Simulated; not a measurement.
A 9-atom cell of SiO2 (P3_221) from a materials database, relaxed with r2SCAN. The symmetry is P3_221 (No. 154, trigonal); a = 4.919 Å, c = 5.415 Å in the conventional setting, 12.61 Å³ an atom. Si has 4 O at 1.61–1.62 Å; O has 2 Si at 1.61–1.62 Å.

The axes x, y and z are those of this cell:
```xyz
9
Lattice="4.9193 0.0000 0.0000 -2.4597 4.2603 0.0000 0.0000 0.0000 5.4153" Properties=species:S:1:pos:R:3 pbc="T T T"
Si   -1.1532    1.9974    1.8051
Si    1.3065    2.2629    0.0000
Si    2.3064    0.0000    3.6102
O    -1.0896    3.1133    2.9725
O     0.7813    3.6472    4.7776
O     0.3083    1.7600    1.1674
O     1.3700    1.1470    4.2479
O     2.7679    2.5003    0.6377
O     3.2410    0.6130    2.4428
```

Unstrained: PBE gives an indirect gap of 5.947 eV, from K to Γ; the least direct gap is 6.232 eV at Γ–A (0.10 of the way from Γ). The r2SCAN gap is indirect, 6.601 eV (K to Γ), below the direct gap of 6.886 eV at Γ–A (0.10 of the way from Γ). With HSE06 the valence top lies at K and the conduction bottom at Γ, 7.785 eV higher; the smallest vertical gap, at Γ–A (0.10 of the way from Γ), is 8.081 eV. Meshes: PBE 6×6×6, r2SCAN 6×6×6, HSE06 6×6×4. Strains are changes of length per length. After each strain the atoms were relaxed again with r2SCAN within the symmetry that the strain leaves, so tilts or polar shifts that break it weren't tested; points keep the names that they have in the unstrained zone. (Simulation; spin polarisation is off.)

(1) Estimate what epitaxial -3.0 % in the xy plane, free normal strain +0.80 % does to the gap.

(2) For epitaxial +3.0 % in the xy plane, how far does the free direction move, and what happens to the gap?

(3) Estimate what epitaxial -1.0 % in the xy plane, free normal strain +0.26 % does to the gap.

(4) Apply epitaxial +1.0 % in the xy plane, free normal strain -0.19 %. How far does the gap move, against the unstrained cell?

(5) Estimate what epitaxial +2.0 % in the xy plane, free normal strain -0.41 % does to the gap.

(6) For epitaxial -2.0 % in the xy plane, how far does the free direction move, and what happens to the gap?

(7) Order the strained cells by their HSE06 gap, smallest first.
A. epitaxial -1.0 % in the xy plane
B. epitaxial +3.0 % in the xy plane
C. epitaxial -2.0 % in the xy plane
D. epitaxial +2.0 % in the xy plane
E. epitaxial -3.0 % in the xy plane
F. epitaxial +1.0 % in the xy plane

## Answers

(1) PBE: the gap goes from 5.947 to 6.113 eV (+0.166 eV). r2SCAN: the gap goes from 6.601 to 6.798 eV (+0.197 eV). HSE06: the gap goes from 7.785 to 7.976 eV (+0.191 eV). The r2SCAN energy rises by 7.1 meV an atom.

(2) The normal strain at zero normal stress is -0.59 %, 0.20 of the in-plane strain with the sign turned. PBE: the gap goes from 5.947 to 5.773 eV (-0.174 eV). r2SCAN: the gap goes from 6.601 to 6.397 eV (-0.204 eV). HSE06: the gap goes from 7.785 to 7.588 eV (-0.197 eV).

(3) PBE: the gap goes from 5.947 to 6.002 eV (+0.055 eV). r2SCAN: the gap goes from 6.601 to 6.667 eV (+0.066 eV). HSE06: the gap goes from 7.785 to 7.849 eV (+0.064 eV). The r2SCAN energy rises by 0.8 meV an atom.

(4) PBE: the gap goes from 5.947 to 5.889 eV (-0.058 eV). r2SCAN: the gap goes from 6.601 to 6.533 eV (-0.068 eV). HSE06: the gap goes from 7.785 to 7.719 eV (-0.066 eV). The r2SCAN energy rises by 0.7 meV an atom.

(5) PBE: the gap goes from 5.947 to 5.831 eV (-0.116 eV). r2SCAN: the gap goes from 6.601 to 6.465 eV (-0.136 eV). HSE06: the gap goes from 7.785 to 7.654 eV (-0.131 eV). The r2SCAN energy rises by 2.7 meV an atom.

(6) The normal strain at zero normal stress is +0.51 %, 0.26 of the in-plane strain with the sign turned. PBE: the gap goes from 5.947 to 6.058 eV (+0.111 eV). r2SCAN: the gap goes from 6.601 to 6.733 eV (+0.132 eV). HSE06: the gap goes from 7.785 to 7.913 eV (+0.128 eV).

(7) B (7.59 eV), D (7.65 eV), F (7.72 eV), A (7.85 eV), C (7.91 eV), E (7.98 eV).

The meshes of the hybrids are coarse, so their gaps aren't converged to the digits shown.

Wall-clock times with 9 atoms in the input: PBE single point (7 runs), 4.5 to 5.9 s each on 2 threads; r2SCAN single point (7 runs), 10 to 13 s each on 2 threads; HSE06 single point (7 runs), 49 to 63 s each on one NVIDIA H100 GPU, with 2 threads. They ran on 2 threads of AMD EPYC 7R13 (Zen 3), plus one NVIDIA H100 GPU for 7 of the runs. This isn't a like-for-like benchmark. The hosts were shared, and the program was a development build.
